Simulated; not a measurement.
# AlGa₃N₄: from supercell energies to defect levels (Zn on the Ga site)

All numbers below come from DFT PBEsol, scalar-relativistic, plane waves, PAW. Settings: 420 eV cutoff, 2×2×2 k-mesh, shifted by half a step, Gaussian smearing of 0.01 eV, collinear spin in charge 0 alone.

Host crystal, relaxed:

```
Al Ga N
1.0
     4.46763    0.00000    0.00000
     0.00000    4.46763    0.00000
     0.00000    0.00000    4.46763
Al Ga N
1 3 4
Direct
  0.00000 0.00000 0.00000
  0.50000 0.50000 0.00000
  0.50000 0.00000 0.50000
  0.00000 0.50000 0.50000
  0.75503 0.75503 0.24497
  0.75503 0.24497 0.75503
  0.24497 0.75503 0.75503
  0.24497 0.24497 0.24497
```

The Zn on the Ga site was set at (0.500, 0.500, 0.000) of the host cell, in a supercell of 32 sites (357 Å³), relaxed at fixed cell in each charge q. The host's Kohn–Sham gap is 2.29 eV and its static dielectric constant 9.9 (mean). For each charge: the supercell's free energy over the neutral one with q electrons exchanged at the valence band top, F(q) − F(0) + qE_v; the image-charge term; and the term that aligns the potential far from the defect with the host's.

```csv
q,F(q) − F(0) + qE_v (eV),image charge (eV),alignment (eV)
+1,0.316,0.295,-0.178
0,0.000,0.000,0.000
-1,-0.084,0.295,0.109
```

**Question.** Add the terms and find the levels between neighbouring charges, ε(q/q′) = [A(q′) − A(q)]/(q − q′), with and without the two corrections.

**Answer.** A(q): 0.434 eV for +1, 0.000 eV for 0, 0.320 eV for -1.
```csv
level,corrected (eV over E_v),uncorrected (eV)
(+1/0),-0.43,-0.32
(0/-1),0.32,-0.08
```

As a check, a point charge in a simple cubic cell of this volume has q²αe²/(2εL) = 0.290 q² eV (e² = 14.40 eV Å, α = 2.837, L = 7.09 Å); the shape of the real cell can change it somewhat. The term grows as q², so it pushes donor levels down and acceptor levels up. The program doubts the alignment for q = +1, -1, so levels beside it are uncertain by about that term.

**Question.** Which of these charges is lowest with the Fermi level at the valence band top, at mid-gap and at the conduction band bottom?

**Answer.** The line A(q) + qE_F that lies lowest gives the charge: 0 at E_F = 0.00 eV, -1 at E_F = 1.14 eV, -1 at E_F = 2.29 eV. (+1/0) falls outside this Kohn–Sham gap, so the change of charge isn't reached within it; the real gap is usually wider and may hold a localised level, while a level that comes from a carrier in the host's bands only marks the band edge and moves with it. In charge +1, 0 the cell has partly filled levels, from a carrier spread over the host's bands, a defect level that the small cell broadens into a band, or a degenerate defect level that the symmetric start can't split, so the levels beside it are doubtful. In charge +1 the extra carrier may sit in the host's bands, sampled away from their edge; a term of -0.43 eV would put the level beside it at that edge (it also undoes corrections that don't apply to a spread carrier) and isn't included above. Charges beyond those computed could lie lower near the band edges.

**Question.** The neutral defect forms at 2.65 eV with atoms taken from and returned to the elements. What are the formation energies at those three Fermi levels, and what share of sites would hold the defect at 1200 K with E_F at mid-gap, if the host still stood at that temperature?

**Answer.** E_f = E_f(0) + A(q) + qE_F = 2.65, 1.83, 0.68 eV. In the dilute limit the share is exp(−E_f/k_BT) = exp(−1.827/0.1034) = 2.1×10⁻⁸, leaving out degeneracy and vibrational entropy. Both elements stand at their elemental potentials, a limit that the host or competing compounds often put out of reach. The small cell and the narrow Kohn–Sham gap leave errors of tenths of an eV or more, which change the share by orders of magnitude.

Timing: 8 of the runs behind this took 0.42 to 41 s of wall time each (median 5.8 s), on 4 threads of Arm Neoverse V1 or virtual AMD Turin (Zen 5), where recorded. Among them: PBEsol single point, 6.8 s; PBEsol relaxation (3 runs), 20 to 41 s each. Launch command of the longest: `dft run input.yaml --threads 4 --pin off --max-ram 10240MiB --backend cpu --events-out ev --progress --plain --runs-dir out`. Each time covers all that its run computed. Some machines were shared with other jobs. The program was a development build.
